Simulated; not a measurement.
Density of states of Au2S (Pn-3m, a = 5.327 Å, b = 5.327 Å, c = 5.327 Å, α = 90.00°, β = 90.00°, γ = 90.00°), in states per eV and primitive cell, averaged over bins of 0.3 eV. Method: DFT PBE, scalar-relativistic, plane waves, PAW.

Settings: cutoff 420 eV, Γ-centred mesh 6×6×6 on the computed 6-atom cell, Gaussian smearing of 0.02 eV; no spin polarisation.

The cell is relaxed at this level. The states (both spins) are summed by tetrahedra on a 9×9×9 mesh at the self-consistent density. Energies are bin centres; the table starts no lower than −8 eV and ends at 6 eV, or lower where the solved bands end.

The gap is 1.98 eV at this level, with the zero inside it.

```tsv
E − E_F (eV)	total	Au 5d	S 3p	Au 6s	S 3s
-7.40	10.63	4.33	4.97	1.24	0.00
-7.10	3.66	1.53	1.71	0.38	0.02
-6.80	1.41	0.53	0.71	0.09	0.06
-6.50	2.72	0.96	1.45	0.14	0.14
-6.20	1.58	0.55	0.86	0.06	0.08
-5.90	2.54	0.98	1.38	0.05	0.10
-5.60	2.24	0.90	1.21	0.03	0.07
-5.30	7.03	3.42	3.47	0.02	0.04
-5.00	6.07	2.89	3.08	0.02	0.02
-4.70	1.81	0.86	0.91	0.01	0.01
-4.40	0.59	0.34	0.12	0.13	0.00
-4.10	11.48	10.39	0.08	0.88	0.01
-3.80	17.16	15.08	0.68	1.17	0.05
-3.50	10.84	9.83	0.46	0.42	0.05
-3.20	32.36	31.25	0.31	0.61	0.09
-2.90	20.18	18.89	0.62	0.51	0.06
-2.60	11.48	9.64	1.03	0.67	0.04
-2.30	4.55	2.82	1.13	0.50	0.02
-2.00	5.67	3.05	1.87	0.58	0.04
-1.70	9.41	4.80	2.57	1.88	0.02
-1.40	7.73	3.79	1.49	2.37	0.01
-1.10	2.20	1.05	0.40	0.73	0.00
-0.80	0.00	0.00	0.00	0.00	0.00
-0.50	0.00	0.00	0.00	0.00	0.00
-0.20	0.00	0.00	0.00	0.00	0.00
0.10	0.00	0.00	0.00	0.00	0.00
0.40	0.00	0.00	0.00	0.00	0.00
0.70	0.00	0.00	0.00	0.00	0.00
1.00	0.02	0.01	0.00	0.01	0.01
1.30	0.44	0.07	0.03	0.15	0.09
1.60	1.70	0.19	0.15	0.60	0.24
1.90	2.77	0.33	0.34	0.90	0.35
2.20	3.05	0.39	0.50	0.87	0.33
2.50	3.11	0.29	0.54	0.71	0.18
2.80	3.62	0.22	0.52	0.63	0.11
3.10	5.05	0.15	0.63	0.82	0.02
3.40	5.12	0.27	1.04	1.32	0.06
3.70	3.62	0.26	0.93	1.13	0.07
4.00	4.37	0.33	1.09	1.25	0.06
4.30	5.07	0.39	1.13	1.21	0.05
4.60	1.81	0.13	0.38	0.43	0.02
4.90	1.45	0.05	0.13	0.19	0.01
5.20	1.28	0.03	0.07	0.12	0.01
5.50	1.23	0.02	0.06	0.12	0.01
5.80	1.59	0.03	0.07	0.13	0.02
```

The columns after the total are the main Löwdin projections on the occupied valence shells of the potentials; 2 others are left out. The rest of the total lies in those, in shells that are empty in the free atom, which aren't projected, and between the atoms.

Spin-orbit coupling is left out, which matters for the bands of heavy elements.

Cost: 1 run of about 1.4 core-minutes, on Arm Neoverse V2 (shared hosts).